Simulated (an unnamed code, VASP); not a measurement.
TaS2 in VASP and in the unnamed code

File INCAR:

```
PREC = Accurate
ENCUT = 600
EDIFF = 1E-6
ISMEAR = -1
SIGMA = 0.05
LREAL = False
LASPH = True
NELM = 80
ALGO = Normal
ISIF = 3
LWAVE = False
LCHARG = False
GGA = B5
ALDAX = 1.0
AGGAX = 1.0
AGGAC = 1.0
ALDAC = 0.0
IVDW = 13
VDW_S6 = 1.0
VDW_S8 = 2.34076671
VDW_A1 = 0.44488865
VDW_A2 = 4.0933009
IBRION = 2
NSW = 60
EDIFFG = -0.01
```

File KPOINTS:

```
Automatic mesh
0
Gamma
  9 9 5
```

The input POSCAR:

```
TaS2
1.0
    3.3500000000      0.0000000000      0.0000000000
   -1.6750000000      2.9011851027      0.0000000000
    0.0000000000      0.0000000000      5.8600000000
Ta S
1 2
Direct
    0.0000000000      0.0000000000      0.0000000000
    0.6666666667      0.3333333333      0.7500000000
    0.3333333333      0.6666666667      0.2500000000
```

File input.yaml:

```yaml
crystal:
  lattice:
    - [3.35, 0.0, 0.0]
    - [-1.675, 2.9011851027, 0.0]
    - [0.0, 0.0, 5.86]
  atoms:
    - { symbol: Ta, position: [0.0, 0.0, 0.0] }
    - { symbol: S, position: [0.6666666667, 0.3333333333, 0.75] }
    - { symbol: S, position: [0.3333333333, 0.6666666667, 0.25] }
hamiltonian:
  xc: blyp
  pseudopotentials: { kind: paw }
  dispersion: d4
kpoints:
  mp_grid: { grid: [9, 9, 5] }
scf:
  occupations: { method: fermi_dirac, width: 0.05 }
output:
  forces: true
  stress: true
relax:
  f_tol: 0.01
  max_steps: 40
  cell: { stress_tol: 0.05 }
```

Alike in both runs: task relaxation of cell and atoms; functional BLYP; dispersion D4; k mesh 9 × 9 × 5; occupations fermi-dirac, width 0.05 eV; no spin polarisation.

```csv
,VASP,unnamed code
version,VASP 6.6.1,unnamed code
potentials or method,"VASP PAW PBE potentials, release 64 (Ta_pv, S)",unnamed-code PAW
plane-wave cutoff (eV),600,420
valence electrons in the cell,23,25
```

VASP gave:

* relaxed volume (Å³/atom): 19.50
* relaxed cell length with the largest relative difference (Å): 3.404
* energy change over the relaxation (meV/atom): -50

Problem. Estimate the unnamed code's values.

Solution. Relaxed volume (Å³/atom): 19.45; relaxed cell length with the largest relative difference (Å): 3.400; energy change over the relaxation (meV/atom): -47.

The two sets of potentials don't hold the same shells in valence.

Caveats: the PAW data sets were made with another functional, which shifts forces and pressure a little (VASP); the plane-wave basis is chosen anew once the cell has moved, so the energies of steps on either side of that aren't comparable (unnamed code); the PAW data sets come from PBE, with cores solved anew for the run's functional, which leaves a small shift of forces and pressure (unnamed code). Zero-point motion and thermal expansion aren't in these numbers. The runs have no spin-orbit coupling, so splittings on Ta are missing.

How long it took:

- unnamed code: 35 s of wall time on 2 threads of an Intel Xeon at 2.5 GHz (Skylake/Cascade Lake), started by `dft run input.yaml --threads 2 --pin off --max-ram 5632MiB --backend cpu --events-out ev --progress --plain --runs-dir out`.

Each time is that of a single run on a host shared with other jobs, which can slow it. The unnamed code's time covers its whole relaxation, of 6 steps. The unnamed code was a development build.
